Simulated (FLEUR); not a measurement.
# In3Cu (Pm-3m) in FLEUR: a series of runs

One crystal, In3Cu, is run at these levels: LDA; tasks: band structure, equation of state.

All numbers are computed with FLEUR MaX-R8.1 (later development tree); they aren't measurements. Logs are shortened: lines on timing, memory, paths and dates and some standing lists are left out, and cuts for length are marked.

## 1. Starting point

Symmetry: Pm-3m, No. 221, cubic system. Conventional cell: a = 4.483 Å, b = 4.483 Å, c = 4.483 Å, α = 90.00°, β = 90.00°, γ = 90.00°. Around In (site symmetry 4/mmm) lie 8 In at 3.17 Å and 4 Cu at 3.17 Å. Around Cu (site symmetry m-3m) lie 12 In at 3.17 Å.

The cell comes from a database or a generator and needn't be the stable form of this composition.

## 2. Band structure, LDA

inp.xml

```xml
<?xml version="1.0" encoding="UTF-8" standalone="no"?>
<fleurInput fleurInputVersion="0.39">
   <comment>
      In3Cu                                                                                               
   </comment>
   <calculationSetup>
      <cutoffs Kmax="4.1" Gmax="12.7" GmaxXC="12.7" numbands="0"/>
      <scfLoop itmax="60" minDistance="0.00001" maxIterBroyd="15" imix="Anderson" alpha="0.05" precondParam="0.0" spinf="2.0" sdNocoIR="T"/>
      <coreElectrons ctail="T" frcor="F" kcrel="0" coretail_lmax="0"/>
      <xcFunctional name="vwn" relativisticCorrections="F"/>
      <magnetism jspins="1"/>
      <soc l_soc="F" theta="0.0" phi="0.0" spav="F"/>
      <expertModes spex="0" secvar="F"/>
      <geometryOptimization l_f="F" forcealpha="1.0" forcemix="BFGS" epsdisp="0.00001" epsforce="0.00001"/>
      <ldaU l_linMix="F" mixParam="0.05" spinf="1.0"/>
   </calculationSetup>
   <cell>
      <bzIntegration valenceElectrons="82.0" mode="hist" fermiSmearingEnergy="0.00183747">
         <kPointListSelection listName="default-1"/>
         <!-- k-points included here -->
         <xi:include xmlns:xi="http://www.w3.org/2001/XInclude" href="kpts.xml"> </xi:include>
      </bzIntegration>
      <!-- symmetry operations included here -->
      <xi:include xmlns:xi="http://www.w3.org/2001/XInclude" href="sym.xml"> </xi:include>
[... 35 lines left out ...]
         <lo type="SCLO" l="1" n="3" eDeriv="0"/>
         <lo type="SCLO" l="1" n="3" eDeriv="1"/>
         <lo type="SCLO" l="2" n="3" eDeriv="2"/>
         <lo type="SCLO" l="3" n="4" eDeriv="2"/>
      </species>
   </atomSpecies>
   <atomGroups>
      <atomGroup species="Indium (In)">
         <relPos label="                   1">1.000/2.000 1.000/2.000 .0000000000</relPos>
         <relPos label="                   2">1.000/2.000 .0000000000 1.000/2.000</relPos>
         <relPos label="                   3">.0000000000 1.000/2.000 1.000/2.000</relPos>
         <force calculate="T" relaxXYZ="TTT"/>
      </atomGroup>
      <atomGroup species="Copper (Cu)">
         <relPos label="                   4">.0000000000 .0000000000 .0000000000</relPos>
         <force calculate="T" relaxXYZ="TTT"/>
      </atomGroup>
   </atomGroups>
   <output dos="F" band="F" slice="F">
      <checks vchk="F" cdinf="F"/>
      <bandDOS minEnergy="-.5*Htr" maxEnergy="0.5*Htr" sigma="0.015" storeEVData="T"/>
      <vacuumDOS vacdos="F" integ="F" star="F" nstars="0" locx1="0.0" locy1="0.0" locx2="0.0" locy2="0.0" nstm="0" tworkf="0.0"/>
      <unfoldingBand unfoldBand="F" supercellX="1" supercellY="1" supercellZ="1"/>
      <plotting iplot="0" polar="F">
         <plot TwoD="T" vec1="  1.0  0.0  0.0" vec2="  0.0  1.0  0.0" vec3="  0.0  0.0  1.0" zero="  0.0  0.0  0.0" file="plot"/>
      </plotting>
      <chargeDensitySlicing numkpt="0" minEigenval="0.0" maxEigenval="0.0" nnne="0" pallst="F"/>
      <specialOutput eonly="F"/>
      <moessbauerParams electricFieldGradient="T" isomerShift="T" coreHyperfine="T" valenceHyperfine="T"/>
      <magneticCircularDichroism mcd="F" energyLo="-10.0" energyUp="0.0"/>
   </output>
  <!-- We include the file relax.xml here to enable relaxations (see documentation) -->
  <xi:include xmlns:xi="http://www.w3.org/2001/XInclude" href="relax.xml"> <xi:fallback/> </xi:include>
</fleurInput>
```

crystal.txt

```
In3Cu
&input cartesian=F /
4.4827670000  0.0000000000  0.0000000000
0.0000000000  4.4827670000  0.0000000000
0.0000000000  0.0000000000  4.4827670000
1.8897261246
1.0 1.0 1.0

4
49 0.5000000000  0.5000000000  0.0000000000
49 0.5000000000  0.0000000000  0.5000000000
49 0.0000000000  0.5000000000  0.5000000000
29 0.0000000000  0.0000000000  0.0000000000

&kpt div1=6 div2=6 div3=6 gamma=T /
```

inp.xml (bands)

```
<?xml version="1.0" encoding="UTF-8" standalone="no"?>
<fleurInput fleurInputVersion="0.39">
   <comment>
      In3Cu                                                                                               
   </comment>
   <calculationSetup>
      <cutoffs Kmax="4.1" Gmax="12.7" GmaxXC="12.7" numbands="0"/>
      <scfLoop itmax="60" minDistance="0.00001" maxIterBroyd="15" imix="Anderson" alpha="0.05" precondParam="0.0" spinf="2.0" sdNocoIR="T"/>
      <coreElectrons ctail="T" frcor="F" kcrel="0" coretail_lmax="0"/>
      <xcFunctional name="vwn" relativisticCorrections="F"/>
      <magnetism jspins="1"/>
      <soc l_soc="F" theta="0.0" phi="0.0" spav="F"/>
      <expertModes spex="0" secvar="F"/>
      <geometryOptimization l_f="F" forcealpha="1.0" forcemix="BFGS" epsdisp="0.00001" epsforce="0.00001"/>
      <ldaU l_linMix="F" mixParam="0.05" spinf="1.0"/>
   </calculationSetup>
   <cell>
      <bzIntegration valenceElectrons="82.0" mode="hist" fermiSmearingEnergy="0.00183747">
         <kPointListSelection listName="path-1"/>
         <!-- k-points included here -->
         <xi:include xmlns:xi="http://www.w3.org/2001/XInclude" href="kpts.xml"> </xi:include>
      </bzIntegration>
      <!-- symmetry operations included here -->
      <xi:include xmlns:xi="http://www.w3.org/2001/XInclude" href="sym.xml"> </xi:include>
[... 35 lines left out ...]
         <lo type="SCLO" l="1" n="3" eDeriv="0"/>
         <lo type="SCLO" l="1" n="3" eDeriv="1"/>
         <lo type="SCLO" l="2" n="3" eDeriv="2"/>
         <lo type="SCLO" l="3" n="4" eDeriv="2"/>
      </species>
   </atomSpecies>
   <atomGroups>
      <atomGroup species="Indium (In)">
         <relPos label="                   1">1.000/2.000 1.000/2.000 .0000000000</relPos>
         <relPos label="                   2">1.000/2.000 .0000000000 1.000/2.000</relPos>
         <relPos label="                   3">.0000000000 1.000/2.000 1.000/2.000</relPos>
         <force calculate="T" relaxXYZ="TTT"/>
      </atomGroup>
      <atomGroup species="Copper (Cu)">
         <relPos label="                   4">.0000000000 .0000000000 .0000000000</relPos>
         <force calculate="T" relaxXYZ="TTT"/>
      </atomGroup>
   </atomGroups>
   <output dos="F" band="T" slice="F">
      <checks vchk="F" cdinf="F"/>
      <bandDOS minEnergy="-.5*Htr" maxEnergy="0.5*Htr" sigma="0.015" storeEVData="T"/>
      <vacuumDOS vacdos="F" integ="F" star="F" nstars="0" locx1="0.0" locy1="0.0" locx2="0.0" locy2="0.0" nstm="0" tworkf="0.0"/>
      <unfoldingBand unfoldBand="F" supercellX="1" supercellY="1" supercellZ="1"/>
      <plotting iplot="0" polar="F">
         <plot TwoD="T" vec1="  1.0  0.0  0.0" vec2="  0.0  1.0  0.0" vec3="  0.0  0.0  1.0" zero="  0.0  0.0  0.0" file="plot"/>
      </plotting>
      <chargeDensitySlicing numkpt="0" minEigenval="0.0" maxEigenval="0.0" nnne="0" pallst="F"/>
      <specialOutput eonly="F"/>
      <moessbauerParams electricFieldGradient="T" isomerShift="T" coreHyperfine="T" valenceHyperfine="T"/>
      <magneticCircularDichroism mcd="F" energyLo="-10.0" energyUp="0.0"/>
   </output>
  <!-- We include the file relax.xml here to enable relaxations (see documentation) -->
  <xi:include xmlns:xi="http://www.w3.org/2001/XInclude" href="relax.xml"> <xi:fallback/> </xi:include>
</fleurInput>
```

Potentials or basis: all-electron, FLAPW.

On the command line:

```sh
$ inpgen -f crystal.txt -profile fastHighL
$ # inp.xml edited to the form shown
$ fleur_MPI
$ fleur_MPI   # second run, on inp.xml (bands)
```

Standard output:

```text
Welcome to FLEUR        (www.flapw.de)
      MaX-Release 8.1          (www.max-centre.eu)

 ========== k-point set info ==========
 Selected k-point list: default-1
 k-point list type: mesh
 6 x 6 x 6
 Number of k points: 20

 ------------Calculation Setup---------------------------
 Number of MPI-tasks      :            1
 Number of PE/node        :            1
 Number of OMP-threads    :            1
 Most efficient MPI parallelization for:
           1           2           4           5          10          20
 Additional eigenvalue parallelization possible
 Number of basis functions:          879
 Approximate size of matrices (H+S) per k-point:         0.012 GB
 --------------------------------------------------------
 Iteration:     1   Distance:      14.22523995 me/bohr^3
 Iteration:     2   Distance:       7.78327313 me/bohr^3
 Iteration:     3   Distance:       3.95338767 me/bohr^3
 Iteration:     4   Distance:       5.14874305 me/bohr^3
 Iteration:     5   Distance:       2.28114176 me/bohr^3
 Iteration:     6   Distance:       1.68880221 me/bohr^3
 Iteration:     7   Distance:       1.22976247 me/bohr^3
 Iteration:     8   Distance:       0.21323842 me/bohr^3
 Iteration:     9   Distance:       0.17305880 me/bohr^3
 Iteration:    10   Distance:       0.01731133 me/bohr^3
 Iteration:    11   Distance:       0.02677945 me/bohr^3
 Iteration:    12   Distance:       0.00452489 me/bohr^3
 Iteration:    13   Distance:       0.00055720 me/bohr^3
 Iteration:    14   Distance:       0.00062857 me/bohr^3
 Iteration:    15   Distance:       0.00004876 me/bohr^3
 Iteration:    16   Distance:       0.00004611 me/bohr^3
 Iteration:    17   Distance:       0.00004152 me/bohr^3
 Iteration:    18   Distance:       0.00001063 me/bohr^3
 Iteration:    19   Distance:       0.00000348 me/bohr^3

 ********************************************************************
 Run finished successfully
 Stop message:
   all done
 ********************************************************************
```

It took 1.7 min on 1 thread of Intel Xeon 6975P-C (Granite Rapids), shared host; peak memory 0.09 GiB.

Results:

- Free energy: -524820.7158 eV
- Band gap along the path: none (metal or under the smearing width)
- Valence electrons inside the program's atomic spheres: In 19.49; Cu 18.42 (radii In 2.66, Cu 2.66 bohr)

Levels at the corners of the path, in eV from the Fermi level:
```tsv
point	band 37	band 38	band 39	band 40	band 41	band 42	band 43	band 44	band 45	band 46
Γ	-2.37	-1.71	-1.71	-1.71	-0.72	-0.72	0.62	5.10	5.10	5.10
X	-2.37	-2.34	-0.75	0.57	0.57	0.96	1.23	1.23	2.46	2.68
M	-2.55	-2.33	-2.24	-2.13	2.29	2.41	3.02	3.02	3.05	3.05
Γ	-2.37	-1.71	-1.71	-1.71	-0.72	-0.72	0.62	5.10	5.10	5.10
R	-2.75	-2.75	-2.30	-2.30	-1.82	-1.82	-1.82	-1.13	9.70	9.70
X	-2.37	-2.34	-0.75	0.57	0.57	0.96	1.23	1.23	2.46	2.68
M	-2.55	-2.33	-2.24	-2.13	2.29	2.41	3.02	3.02	3.05	3.05
R	-2.75	-2.75	-2.30	-2.30	-1.82	-1.82	-1.82	-1.13	9.70	9.70
```

Core levels (eV from the Fermi level):
```
atom                                                                                                                             levels
1 In  1s1/2 -27699.7, 2s1/2 -4143.6, 2p1/2 -3866.1, 2p3/2 -3655.5, 3s1/2 -782.3, 3p1/2 -670.1, 3p3/2 -632.1, 3d3/2 -432.9, 3d5/2 -425.1
2 In  1s1/2 -27699.7, 2s1/2 -4143.6, 2p1/2 -3866.1, 2p3/2 -3655.5, 3s1/2 -782.3, 3p1/2 -670.1, 3p3/2 -632.1, 3d3/2 -432.9, 3d5/2 -425.1
3 In  1s1/2 -27699.7, 2s1/2 -4143.6, 2p1/2 -3866.1, 2p3/2 -3655.5, 3s1/2 -782.3, 3p1/2 -670.1, 3p3/2 -632.1, 3d3/2 -432.9, 3d5/2 -425.1
4 Cu                                                                           1s1/2 -8828.5, 2s1/2 -1057.6, 2p1/2 -927.3, 2p3/2 -906.9
```

Caveat: spin-orbit coupling is left out, which moves the levels of the heavy elements.

## 3. Equation of state, LDA, 21.17 Å³/atom (volume scaled by 0.94)

Changes to inp.xml since step 2:

```diff
@@ -24,3 +24,3 @@
       <xi:include xmlns:xi="http://www.w3.org/2001/XInclude" href="sym.xml"> </xi:include>
-      <bulkLattice scale="1.0">
+      <bulkLattice scale="0.9795861087">
          <bravaisMatrix>
```

Potentials or basis: all-electron, FLAPW.

On the command line:

```sh
$ inpgen -f crystal.txt -profile fastHighL
$ # inp.xml edited to the form shown
$ fleur_MPI
```

It took 82 s on 1 thread of Intel Xeon 6975P-C (Granite Rapids), shared host; peak memory 0.09 GiB.

Results (log left out):

| Property | Result |
| --- | --- |
| Free energy | -524820.8403 eV |
| Band gap on the k mesh | none (metal or under the smearing width) |
| Valence electrons inside the program's atomic spheres | In 19.54; Cu 18.48 (radii In 2.66, Cu 2.66 bohr) |

## 4. Equation of state, LDA, 21.62 Å³/atom (volume scaled by 0.96)

Changes to inp.xml since step 3:

```diff
@@ -24,3 +24,3 @@
       <xi:include xmlns:xi="http://www.w3.org/2001/XInclude" href="sym.xml"> </xi:include>
-      <bulkLattice scale="0.9795861087">
+      <bulkLattice scale="0.9864848297">
          <bravaisMatrix>
```

On the command line:

```sh
$ inpgen -f crystal.txt -profile fastHighL
$ # inp.xml edited to the form shown
$ fleur_MPI
```

Run time: 82 s. Hardware: 1 thread of Intel Xeon 6975P-C (Granite Rapids), shared host; peak memory 0.09 GiB.

The run converged. Its results:

```
Free energy                                           : -524820.8097 eV
Band gap on the k mesh                                : none (metal or under the smearing width)
Valence electrons inside the program's atomic spheres : In 19.52; Cu 18.46 (radii In 2.66, Cu 2.66 bohr)
```

## 5. Equation of state, LDA, 22.52 Å³/atom

Changes to inp.xml since step 4:

```diff
@@ -24,3 +24,3 @@
       <xi:include xmlns:xi="http://www.w3.org/2001/XInclude" href="sym.xml"> </xi:include>
-      <bulkLattice scale="0.9864848297">
+      <bulkLattice scale="1.0000000000">
          <bravaisMatrix>
```

On the command line:

```sh
$ inpgen -f crystal.txt -profile fastHighL
$ # inp.xml edited to the form shown
$ fleur_MPI
```

Wall time 89 s (1 thread of Intel Xeon 6975P-C (Granite Rapids), shared host); peak memory 0.09 GiB.

It converged, with:

```yaml
Free_energy: -524820.7158 eV
Band_gap_on_the_k_mesh: none (metal or under the smearing width)
Valence_electrons_inside_the_program's_atomic_spheres: In 19.49; Cu 18.42 (radii In 2.66, Cu 2.66 bohr)
```

## 6. Equation of state, LDA, 23.42 Å³/atom (volume scaled by 1.04)

Changes to inp.xml since step 5:

```diff
@@ -24,3 +24,3 @@
       <xi:include xmlns:xi="http://www.w3.org/2001/XInclude" href="sym.xml"> </xi:include>
-      <bulkLattice scale="1.0000000000">
+      <bulkLattice scale="1.0131594038">
          <bravaisMatrix>
```

Potentials or basis: all-electron, FLAPW.

On the command line:

```sh
$ inpgen -f crystal.txt -profile fastHighL
$ # inp.xml edited to the form shown
$ fleur_MPI
```

Run time: 1.7 min. Hardware: 1 thread of Intel Xeon 6975P-C (Granite Rapids), shared host; peak memory 0.09 GiB.

Results (log left out):

| Property | Result |
| --- | --- |
| Free energy | -524820.5876 eV |
| Band gap on the k mesh | none (metal or under the smearing width) |
| Valence electrons inside the program's atomic spheres | In 19.46; Cu 18.38 (radii In 2.66, Cu 2.66 bohr) |

## 7. Equation of state, LDA, 23.87 Å³/atom (volume scaled by 1.06)

Changes to inp.xml since step 6:

```diff
@@ -24,3 +24,3 @@
       <xi:include xmlns:xi="http://www.w3.org/2001/XInclude" href="sym.xml"> </xi:include>
-      <bulkLattice scale="1.0131594038">
+      <bulkLattice scale="1.0196128224">
          <bravaisMatrix>
```

On the command line:

```sh
$ inpgen -f crystal.txt -profile fastHighL
$ # inp.xml edited to the form shown
$ fleur_MPI
```

It took 91 s on 1 thread of Intel Xeon 6975P-C (Granite Rapids), shared host; peak memory 0.09 GiB.

The run converged. Its results:

* Free energy: -524820.5138 eV
* Band gap on the k mesh: none (metal or under the smearing width)
* Valence electrons inside the program's atomic spheres: In 19.44; Cu 18.36 (radii In 2.66, Cu 2.66 bohr)

## 8. Equation of state, LDA

No new run: the results of the series are fitted here.

Results:

```yaml
Equilibrium_volume: "20.44 Å³/atom (rough: see the caveat)"
Bulk_modulus: 68 GPa (rough)
```

Energy against volume, from the lowest point:
```csv
volume (Å³/atom),energy (meV/atom)
21.169,0.00
21.620,7.65
22.521,31.12
23.421,63.16
23.872,81.62
```

Caveat: the minimum lies near or beyond the end of the volumes run.
